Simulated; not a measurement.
Single points with r2SCAN, PAW, spin-restricted, at the geometries given.

**Question.** Which of them gave these results: no gap, pressure 1.8 GPa, largest force 0.00 eV/Å, largest positive Bader charge +1.68 e?
A.
TlInSe2 (500 eV, 5×5×5 mesh on the cell that ran, as a rule the primitive one, gaussian 0.1694 eV)
```cif
data_structure
_symmetry_space_group_name_H-M 'I4/mcm'
_symmetry_Int_Tables_number 140
_cell_length_a 8.1968
_cell_length_b 8.1968
_cell_length_c 6.9298
_cell_angle_alpha 90.000
_cell_angle_beta 90.000
_cell_angle_gamma 90.000
_cell_volume 465.60
loop_
_atom_site_label
_atom_site_type_symbol
_atom_site_symmetry_multiplicity
_atom_site_Wyckoff_symbol
_atom_site_fract_x
_atom_site_fract_y
_atom_site_fract_z
_atom_site_occupancy
Tl1 Tl 4 a 0.00000 0.00000 0.25000 1
In1 In 4 b 0.00000 0.50000 0.25000 1
Se1 Se 8 h 0.18130 0.68130 0.00000 1
```
B.
SrGaSnH (500 eV, 9×9×7 mesh on the cell that ran, as a rule the primitive one, fermi-dirac 0.1 eV)
```cif
data_structure
_symmetry_space_group_name_H-M 'P3m1'
_symmetry_Int_Tables_number 156
_cell_length_a 4.4576
_cell_length_b 4.4576
_cell_length_c 5.1620
_cell_angle_alpha 90.000
_cell_angle_beta 90.000
_cell_angle_gamma 120.000
_cell_volume 88.83
loop_
_atom_site_label
_atom_site_type_symbol
_atom_site_symmetry_multiplicity
_atom_site_Wyckoff_symbol
_atom_site_fract_x
_atom_site_fract_y
_atom_site_fract_z
_atom_site_occupancy
Sr1 Sr 1 a 0.00000 0.00000 0.00000 1
Sn1 Sn 1 b 0.33333 0.66667 0.45210 1
H1 H 1 c 0.66667 0.33333 0.93660 1
Ga1 Ga 1 c 0.66667 0.33333 0.60060 1
```
C.
LuSb (500 eV, 10×10×10 mesh on the cell that ran, as a rule the primitive one, fermi-dirac 0.1 eV)
Space group Fm-3m (No. 225). a = 6.024 Å, b = 6.024 Å, c = 6.024 Å, α = 90.00°, β = 90.00°, γ = 90.00°
```json
{"atom": "Lu", "site": "4b", "symmetry": "m-3m", "x": "0.5000", "y": "0.0000", "z": "0.0000"}
{"atom": "Sb", "site": "4a", "symmetry": "m-3m", "x": "0.0000", "y": "0.0000", "z": "0.0000"}
```

**Answer.** C. The others gave TlInSe2: gap 1.23 eV, -2.6 GPa; SrGaSnH: gap 0.79 eV, -0.4 GPa.

Origins: TlInSe2, a known structure type with other elements, at an estimated volume; SrGaSnH, a database entry at a rescaled volume; LuSb, a known structure type with other elements, at an estimated volume. Caveats for one or more cells: no spin-orbit coupling, which can shift this gap by tenths of an eV; wide smearing; the mesh misses a band edge that the path finds; an odd or shifted mesh can miss the band edges, so this level's true gap may be smaller.

Time and hardware: 3 timed runs behind this (inputs of 2 to 8 atoms) took 27 s to 2.4 min of wall time each, on one thread (processor not recorded). The program was a development build.
